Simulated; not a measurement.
## Zr in place of Ti: Ti2AlN and Zr2AlN

Theory: DFT PBE, scalar-relativistic, plane waves, PAW. Settings: cutoff 420 eV, Γ-centred meshes spaced at most about 0.3 Å⁻¹, and about 0.25 Å⁻¹ or finer for metals (2π included), Gaussian smearing. No spin polarisation.

Formation energies are uncorrected and refer to the elements' standard structures at the same level (N₂ as a molecule).

Ti2AlN in the MAX phase (211) type (P6_3/mmc (No. 194); Materials Project) has a = 2.993 Å, c = 13.646 Å, 13.24 Å³/atom, shortest distance 2.08 Å (Ti–N), formation energy -1.17 eV/atom, no gap on its mesh:

```cif
data_structure
_symmetry_space_group_name_H-M 'P 1'
_symmetry_Int_Tables_number 1
_cell_length_a 2.9935
_cell_length_b 2.9935
_cell_length_c 13.6462
_cell_angle_alpha 90.000
_cell_angle_beta 90.000
_cell_angle_gamma 120.000
_cell_volume 105.90
loop_
_atom_site_label
_atom_site_type_symbol
_atom_site_fract_x
_atom_site_fract_y
_atom_site_fract_z
_atom_site_occupancy
Ti1 Ti 0.33333 0.66667 0.08517 1
Ti2 Ti 0.66667 0.33333 0.58517 1
Ti3 Ti 0.66667 0.33333 0.91483 1
Ti4 Ti 0.33333 0.66667 0.41483 1
Al1 Al 0.33333 0.66667 0.75000 1
Al2 Al 0.66667 0.33333 0.25000 1
N1 N 0.00000 0.00000 0.00000 1
N2 N 0.00000 0.00000 0.50000 1
```

Task: Predict cell, gap and energy of Zr2AlN in the same type.

Result: Zr2AlN (Materials Project) has a = 3.252 Å, c = 14.421 Å, 16.51 Å³/atom, shortest distance 2.27 Å (Zr–N), formation energy -1.10 eV/atom, no gap on its mesh. The volume per atom changes by +24.7 % and the formation energy by +0.07 eV/atom (from unrounded values). The covalent radius goes from 1.60 Å (Ti) to 1.75 Å (Zr), a change of +0.15 Å, and the nearest contact of that site goes from 2.08 Å (Ti–N) to 2.27 Å (Zr–N); the electronegativity goes from 1.54 to 1.33.

```
CELL_PARAMETERS angstrom
3.25188 0.00000 0.00000
-1.62594 2.81621 0.00000
0.00000 0.00000 14.42115
ATOMIC_POSITIONS crystal
Zr 0.66667 0.33333 0.58839
Zr 0.33333 0.66667 0.08839
Zr 0.33333 0.66667 0.41161
Zr 0.66667 0.33333 0.91161
Al 0.66667 0.33333 0.25000
Al 0.33333 0.66667 0.75000
N 0.00000 0.00000 0.50000
N 0.00000 0.00000 0.00000
```

A negative formation energy doesn't yet make a cell stable against other compositions.
